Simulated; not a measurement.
## Structures of Te2W: which is lowest?

Plane-wave DFT with scalar-relativistic PAW potentials, cutoff 420 eV, Γ-centred meshes chosen by cell and gap, Gaussian smearing with energies taken to zero width. Every cell was relaxed (cell and atoms) in a run of its own, within the symmetry of its start. Functional: PBE+D3(BJ).

Relaxed structures (starts from databases or built by putting these elements on another compound's sites):
A. P6_3/mmc, 6 atoms in the computed cell, a = 3.500 Å, c = 13.744 Å; sites (symmetry × multiplicity) Te 3m. × 4, W -6m2 × 2; start: database
B. P-6m2, 3 atoms in the computed cell, a = 3.499 Å, c = 7.631 Å; sites (symmetry × multiplicity) W -6m2 × 1, Te 3m. × 2; start: built
C. P-6m2, 9 atoms in the computed cell, a = 3.500 Å, c = 21.356 Å; sites (symmetry × multiplicity) Te 3m. × 2 + 3m. × 2 + 3m. × 2, W -6m2 × 1 + 3m. × 2; start: database

Problem. Rank them by energy. Could pressure change the order?

Solution.
```tsv
structure	group	E − E(lowest) (meV/atom)	V (Å³/atom)	gap on mesh (eV)
A	P6_3/mmc	0.0	24.30	0.77
C	P-6m2	18.1	25.17	0.84
B	P-6m2	55	26.97	0.97
```

A is lowest, 18 meV/atom under C. The lowest is also the densest of these, so pressure wouldn't bring one of the others in at first order. Other structures may lie lower than all of these, and vibrations aren't counted.

Spin-orbit coupling is left out, which matters for the bands of heavy elements. An atom lies near a switch of its D3 coefficient C6 between reference coordination numbers, so the dispersion energy changes steeply there and can make or shift the minimum.

Timing: 3 timed runs behind this (PBE+D3(BJ) cell relaxation; inputs of 3 to 9 atoms) took 12 s to 1.7 min of wall time each, on 1 to 4 threads of various Arm Neoverse and Intel Xeon processors. Launch command of the longest: `dft run input.yaml --threads 4 --pin off --max-ram 10240MiB --backend cpu --events-out ev --progress --plain --runs-dir out`. The hosts were shared, so the times are rough. The program was a development build.
